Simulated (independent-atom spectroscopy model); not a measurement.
# AsHPbO₄: photoelectron survey

Material: AsHPbO₄, density 5.775 g/cm³ (from a DFT-relaxed cell). Peak areas are calculated for a homogeneous solid (computed cross sections, dipole angular factors, TPP-2M paths, tabulated binding energies of the elements, no chemical shifts). The TPP-2M gap parameter is set to 0, which shortens the paths if the solid is an insulator. Listed are full shells bound by more than 14 eV, with kinetic energy above 150 eV and area above 1 % of the strongest (a doublet is listed only if both partners pass the cuts on binding and kinetic energy, and then whole if its stronger partner passes 1 %); Auger lines and the 2s levels of N, O and F are left out, and shallow levels are bands in real solids.

Conditions: photon energy 1486.7 eV, 45° between source and analyser.

```
binding energy (eV)  assignment  relative intensity
               18.1    Pb 5d5/2                12.7
               20.7    Pb 5d3/2                 9.1
               41.7       As 3d                15.0
               83.3    Pb 5p3/2                10.1
              106.4    Pb 5p1/2                 3.9
              136.9    Pb 4f7/2               100.0
              141.2    As 3p3/2                19.5
              141.7    Pb 4f5/2                78.4
              146.2    As 3p1/2                10.1
              147.0       Pb 5s                 3.8
              204.7       As 3s                 8.8
              412.2    Pb 4d5/2                85.2
              434.3    Pb 4d3/2                58.2
              532.0        O 1s                61.1
              643.5    Pb 4p3/2                34.4
              761.9    Pb 4p1/2                10.2
              891.8       Pb 4s                 7.7
```

Problem. How do the shares of the listed intensity compare with the atomic fractions?

Solution. Pb: 78.3 % of the intensity, 14.3 % of the atoms; O: 11.6 % of the intensity, 57.1 % of the atoms; As: 10.1 % of the intensity, 14.3 % of the atoms. Subshell cross sections and mean free paths differ from peak to peak. No peak is listed for H (not excited, outside the range or under the cut).
